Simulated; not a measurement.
## CaGa: how the smearing width on a coarse mesh moves the results

Computed with an electronic-structure code, DFT PBE, scalar-relativistic, plane waves, PAW.

```
CELL_PARAMETERS angstrom
2.12475 -5.66631 0.00000
2.12475 5.66631 0.00000
0.00000 0.00000 4.32819
ATOMIC_POSITIONS crystal
Ca 0.35566 0.64434 0.75000
Ca 0.64434 0.35566 0.25000
Ga 0.06499 0.93501 0.75000
Ga 0.93501 0.06499 0.25000
```

* plane-wave cutoff: 420 eV
* Γ-centred k-mesh: 5×5×5
* spin treatment: unpolarised

The atoms stay fixed while the smearing width on a coarse mesh is varied. ΔE is the energy extrapolated to zero smearing, less that of the reference run (10×10×10 Γ-centred mesh, Gaussian smearing 0.1 eV). The cell isn't necessarily relaxed at this level. Pressure is positive in compression.

| rule, width (eV) | ΔE (meV/atom) | ΔF, free energy (meV/atom) | P (GPa) | largest change of a force component (eV/Å) |
| --- | --- | --- | --- | --- |
| Gaussian 0.01 | -4.30 | -2.57 | 0.80 | 0.095 |
| Gaussian 0.05 | -4.36 | -2.77 | 0.80 | 0.095 |
| Gaussian 0.1 | -4.23 | -3.32 | 0.80 | 0.088 |
| Gaussian 0.2 | ? | ? | ? | ? |
| Gaussian 0.4 | -0.31 | -22.2 | 0.80 | 0.063 |

Task: Fill in the withheld rows.

Result: The withheld rows:

| rule, width (eV) | ΔE (meV/atom) | ΔF, free energy (meV/atom) | P (GPa) | largest change of a force component (eV/Å) |
| --- | --- | --- | --- | --- |
| Gaussian 0.2 | -3.70 | -6.29 | 0.79 | 0.069 |

Time and hardware: 5 timed runs behind this (PBE single point; inputs of 4 atoms) took 4.1 to 4.4 s of wall time each (median 4.3 s), on 2 threads (processor not recorded). The program was a development build.
